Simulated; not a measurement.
# VIr: the cost of one run

Method: DFT r²SCAN, scalar-relativistic.

1 further run of the same task is left out (it didn't finish).

### 1 The structure to begin with

Symmetry: P4/mmm, No. 123, tetragonal system. The conventional cell has a = 2.747 Å, b = 2.747 Å, c = 3.633 Å, α = 90.00°, β = 90.00°, γ = 90.00°. V (site symmetry 4/mmm) has 8 Ir at 2.66 Å and 4 V at 2.75 Å as nearest neighbours. Around Ir (site symmetry 4/mmm) lie 8 V at 2.66 Å and 4 Ir at 2.75 Å.

Structure file:

```
CELL_PARAMETERS angstrom
2.74700 0.00000 0.00000
0.00000 2.74700 0.00000
0.00000 0.00000 3.63273
ATOMIC_POSITIONS crystal
V 0.50000 0.50000 0.50000
Ir 0.00000 0.00000 0.00000
```

Structure from a Materials Project entry, not relaxed further.

Atoms are numbered in the order of the input: V1, Ir2.

### 2 Volume × 0.95, LAPW

input.yaml

```yaml
crystal:
  lattice:
    - [2.7004342704, 0.0, 0.0]
    - [0.0, 2.7004342704, 0.0]
    - [0.0, 0.0, 3.5711459853]
  atoms:
    - { symbol: V, position: [0.5, 0.5, 0.5] }
    - { symbol: Ir, position: [0.0, 0.0, 0.0] }
kpoints:
  mp_grid: { grid: [13, 13, 10] }
scf:
  occupations: { method: fermi_dirac, width: 0.05 }
hamiltonian:
  xc: r2scan
  pseudopotentials: { kind: all_electron, lapw: { basis_error: 0.0005 } }
output:
  forces: true
  stress: true
  eigenvalues: true
```

Command:

```
$ dft run input.yaml --threads 1 --pin off --max-ram 2048MiB --backend cpu --events-out ev --progress --plain --runs-dir out
```

**Question.** How long does this run take on 1 thread of Arm Neoverse V1, shared host?

About 71 s.
